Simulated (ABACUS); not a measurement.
Runs of ABACUS 3.10.1 on NiO. Symmetry: Fm-3m, No. 225, cubic system. Conventional cell: a = 4.172 Å, b = 4.172 Å, c = 4.172 Å, α = 90.00°, β = 90.00°, γ = 90.00°. Ni (site symmetry m-3m) has 6 O at 2.09 Å as nearest neighbours. O (site symmetry m-3m) is surrounded by 6 Ni at 2.09 Å. 

```csv
task,level,potentials or basis,cell,cutoff (eV),optimiser,force threshold,max steps,cell moves,gap on the mesh (eV),pressure (GPa),moment (μB)
single point,WC,"GBRV ultrasoft 1.5 PBEsol, plane waves",as given,544,-,-,-,-,none,-38.5,0.00
single point,PBE,"PseudoDojo NC SR 0.4.1 PBE standard, plane waves",as given,1333,-,-,-,-,none,(a),1.84
relaxation of cell and atoms,AM05,"PseudoDojo NC SR 0.4.1 PBE standard, plane waves",relaxed,1333,ASE BFGS,0.02 eV/Å,60,yes,none,0.0,(b)
single point,LDA-PW92,"PseudoDojo NC SR 0.4.1 LDA standard, plane waves",as given,1333,-,-,-,-,none,-18.9,0.84
```

Alike in all rows: spin collinear, ferromagnetic start; k mesh 9 × 9 × 9; smearing fermi-dirac 0.05 eV.

Estimate the missing entries.

(a) 6.1; (b) 0.77.

Caveats: semilocal functionals often make such compounds metallic where correlation or magnetic order opens a gap, which also shifts bond lengths; a cell with one magnetic atom can't hold antiferromagnetic order, which such compounds often take (some runs); the potentials were made for another functional, which shifts forces and pressure (some runs); the pressure on the cell as given is tens of GPa (some runs); so large a pressure means that the cell lies far from this level's equilibrium, or that cutoff or potentials fall short (some runs).

A gap of «none» marks a metal or a gap under the smearing width.

Wall times with 2 atoms in the input: WC band structure, 11 s; PBE band structure, 13 s; LDA-PW92 band structure, 25 s; AM05 cell relaxation, 48 s. They ran on 4 MPI ranks of various Intel Xeon processors. This isn't a like-for-like benchmark. The hosts were shared, so the times are rough.
